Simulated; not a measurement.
# AgBr with a Ag vacancy — gradients around a point defect

Defect: a Ag vacancy, cell charge -1, 31 atoms; a supercell of AgBr (space group P2_1/m) built from a COD entry (listed for 9.0 GPa), with the ions relaxed around the defect (PBE).

Space group Pm (No. 6); a = 7.5820, b = 7.9680, c = 10.9920 Å, β = 97.05°.

```
site  Wyckoff  site symmetry       x       y       z
 Ag1       1a              m  0.0821  0.0000  0.5982
 Ag2       1b              m  0.0605  0.5000  0.0955
 Ag3       1b              m  0.0681  0.5000  0.5954
 Ag4       1a              m  0.5612  0.0000  0.0953
 Ag5       1a              m  0.5679  0.0000  0.5948
 Ag6       1b              m  0.5788  0.5000  0.1009
 Ag7       1b              m  0.5800  0.5000  0.5982
 Ag8       2c              1  0.4247  0.2523  0.3994
 Ag9       2c              1  0.4283  0.2519  0.9072
Ag12       2c              1  0.9283  0.2446  0.3990
Ag13       2c              1  0.9332  0.2433  0.9094
Br16       1a              m  0.1630  0.0000  0.3574
Br17       1a              m  0.1594  0.0000  0.8638
Br18       1b              m  0.1583  0.5000  0.3600
Br19       1b              m  0.1594  0.5000  0.8582
Br20       1a              m  0.6582  0.0000  0.3605
Br21       1a              m  0.6554  0.0000  0.8561
Br22       1b              m  0.6658  0.5000  0.3623
Br23       1b              m  0.6658  0.5000  0.8608
Br24       2c              1  0.3308  0.2515  0.1382
Br25       2c              1  0.3413  0.2547  0.6390
Br28       2c              1  0.8401  0.2377  0.1367
Br29       2c              1  0.8412  0.2464  0.6385
```

One atom of each set is listed.

The vacancy sits at fractional position (0.0805, 0.0000, 0.1080).

Computed with an electronic-structure code: DFT, PBE, plane waves and PAW, scalar-relativistic, 420 eV cutoff, Γ-centred 3×3×2 k-points, Fermi–Dirac smearing 0.01 eV, cell charge -1.

V_zz is the principal component of the electric field gradient with the largest magnitude, η = (V_xx − V_yy)/V_zz and C_Q = eQV_zz/h.

Moments used: Q(79Br) = 308.7 mb. A dash for C_Q marks nuclei without such a moment.

(1) What gradients do the nuclei at and around the defect feel?

## Answers

(1) The run is not spin-polarised.

| site | atoms alike | distance (Å) | V_zz (10²¹ V/m²) | η | C_Q (MHz) |
| --- | --- | --- | --- | --- | --- |
| Br28 | 2 | 2.67 | 13.05 | 0.89 | 97.4 |
| Br16 | 1 | 2.74 | -15.34 | 0.34 | -114 |
| Br24 | 2 | 2.75 | -12.92 | 0.98 | -96.4 |
| Br17 | 1 | 2.82 | -12.09 | 0.29 | -90.2 |
| Ag13 | 2 | 3.03 | 3.50 | 0.86 | – |
| Ag4 | 1 | 3.66 | 3.43 | 0.13 | – |
| Br21 | 1 | 3.98 | -8.99 | 0.81 | -67.1 |
| Ag2 | 1 | 3.99 | 3.30 | 0.31 | – |
| Ag12 | 2 | 4.03 | 2.36 | 0.45 | – |
| Br25 | 2 | 6.09 | -9.30 | 0.68 | -69.4 |
| Ag7 | 1 | 7.36 | 2.38 | 0.33 | – |

The nearest sites are listed, then the nearest (where missing) and the farthest of each element: 11 of 23 sites, with |V_zz| up to 9.56 on the others.

In the pure host the sites of Ag and Br aren't cubic and carry a gradient already, which isn't given here, so their values aren't the defect's effect alone.

The defect repeats with the cell of 31 atoms, so it feels its images. Ag4, Ag2, Br25 and Ag7 lie about as near to a second image as to the first, so V_zz and η there (zeros too) aren't those beside a lone defect. A uniform background compensates the cell's charge. Without spin–orbit coupling (the program notes it for Ag) the gradients can shift by some per cent, and by up to a factor of two as the program warns. The cell keeps the host's lattice, and with the defect in it the PBE pressure is 9 GPa (in a charged cell this depends on the convention for the mean potential). Where η is near 1 the sign of V_zz means little.

The relaxation (4 steps) took 2.8 min of wall time (11 min of CPU time) and 3.7 GiB at its peak, on 4 threads of Arm Neoverse V1 (aarch64; 8 cores open to the job, memory cap 8.0 GiB, no GPU), a shared host with a load of 0.2 a core.
